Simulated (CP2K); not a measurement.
## NaCN under changes of volume

One of the cells (16.593 Å³/atom); the others are scaled copies at fixed shape and fractional positions:

```xyz
6
Lattice="3.6543 0.0000 0.0000 0.0000 5.5694 0.0000 0.0000 0.0000 4.8918" Properties=species:S:1:pos:R:3 pbc="T T T"
Na    1.8271    2.7847    3.5584
Na    0.0000    0.0000    1.3334
N     0.0000    2.7847    1.8364
N     1.8271    0.0000    3.0554
C     1.8271    0.0000    4.2351
C     0.0000    2.7847    0.6567
```

The cell comes from a database or a generator and needn't be the stable form of this composition.

- Program: CP2K 2026.2
- Functional: PBE
- Potentials or basis: POTENTIAL_UZH Na GTH-PBE-q9, N GTH-PBE-q5, C GTH-PBE-q4; TZVP-MOLOPT-PBE-GTH basis
- Density cutoff: 18368 eV
- k mesh: 7 × 5 × 6
- Occupations: fermi-dirac, width 0.05 eV
- Spin: no spin polarisation

| volume (Å³/atom) | energy over the lowest point (meV/atom) | pressure (GPa) | gap on the mesh (eV) | largest force (eV/Å) |
| --- | --- | --- | --- | --- |
| 15.597 | 16.22 | 5.2 | 5.24 | 2.508 |
| 15.929 | 7.37 | 3.4 | 5.21 | 1.606 |
| 16.261 | ? | ? | ? | ? |
| 16.593 | 0.00 | 0.3 | 5.14 | 0.147 |
| 16.925 | 0.76 | -1.0 | 5.11 | 0.794 |
| 17.257 | 4.16 | -2.2 | 5.08 | 1.482 |
| 17.589 | 9.71 | -3.3 | 5.05 | 2.128 |

What does the run at 16.261 Å³/atom give?

Energy over the lowest point 2.56 meV/atom; pressure 1.8 GPa; gap on the mesh 5.17 eV; largest force 0.762 eV/Å.

Worked out: A Birch-Murnaghan fit of order 3 (a polynomial in V^(-2/3)) to the other rows has its minimum at 16.66 Å³/atom with B0 = V·E''(V) = 67 GPa and B' = 4.7 at fixed shape and positions, which overstates the stiffness. It gives 2.08 meV/atom at 16.261 Å³/atom, against the run's 2.56, and -dE/dV = 1.7 GPa, against 1.8. A straight line through the other rows of the gap, of slope -1.6 eV per unit of ln V, gives 5.17 eV, against the run's 5.17.

Energies are extrapolated to zero smearing.

Caveats: an odd mesh through Γ misses points on the zone boundary, where band edges often lie; the basis of atomic orbitals isn't converged, which shifts pressures, moduli and gaps; forces of over 1 eV/Å show positions far from the minimum, so gaps and moduli don't describe the material at rest (some runs).

Cost: 7 timed runs behind this (PBE single point; inputs of 6 atoms) needed 67 s to 1.7 min of wall time each (median 76 s), on one thread of AMD EPYC 7R43 (Zen 3). Launch command: `OMP_NUM_THREADS=1 cp2k.psmp -i nacn_eos.inp -o nacn_eos.out`. The hosts were shared, so the times are rough.
